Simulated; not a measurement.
From barrier to diffusion: O in BeTe

Theory: DFT PBE, scalar-relativistic, plane waves, PAW. Run with 420 eV cutoff, 2×2×2 k-mesh, Gaussian smearing of 0.02 eV, no spin polarisation.

Host crystal, relaxed:

```
Be Te
1.0
     0.00000    2.83146    2.83146
     2.83146    0.00000    2.83146
     2.83146    2.83146    0.00000
Be Te
1 1
Direct
  0.00000 0.00000 0.00000
  0.75000 0.75000 0.75000
```

In a supercell of 16 host sites, interstitial O hops to an equivalent place, moving 0.78 Å. Climbing-image nudged elastic band at fixed cell; the order of the saddle wasn't checked, and the small cell leaves errors of about a tenth of an eV.

Spin-orbit coupling is left out, which matters for the bands and energies of heavy elements.

```
image path (Å) E − E(0) (eV)
    0      0.00          0.000
    1      2.38          0.158
    2      4.77          0.871
    3      7.15          0.158
    4      9.54          0.000
```

Q: What are the barriers forward and back, and what attempt frequency does the shape suggest?

A: Forward 0.87 eV, back 0.87 eV, the ends being level. For a sinusoidal profile E_b sin²(πx/l), with the O atom alone moving, ν = (1/l)√(E_b/2m) = 2.1×10¹³ s⁻¹, within an order of magnitude of the customary 10¹³ s⁻¹; a true prefactor needs the vibrations at the minimum and at the saddle.

Q: With ν = 10¹³ s⁻¹, give the forward jump rate along this one path, the wait 1/k for that jump, the diffusivity D ≈ l²k and the distance √(Dt) covered in an hour at 300, 600 and 1000 K, taking the host as solid throughout.

A: k = ν exp(−E_b/k_BT):
```
T (K) k (1/s) wait (s) D (cm²/s)  √(Dt) in 1 h (nm)
  300    0.023        43  1.4×10⁻¹⁸               0.72
  600  4.8×10⁵  2.1×10⁻⁶  3.0×10⁻¹¹               3266
 1000  4.1×10⁸  2.5×10⁻⁹   2.5×10⁻⁸            9.5×10⁴
```

D = l²k holds for six equivalent jumps in three dimensions (z l²k/6) and is a scale otherwise. Long-range transport needs a connected net of such jumps, and traps slow it. D is that of an interstitial already there. An error of 0.1 eV in the barrier changes k by a factor of 48 at 300 K and 3.2 at 1000 K.

Cost: 1 run of about 14 core-minutes, on Arm Neoverse V2 (shared hosts).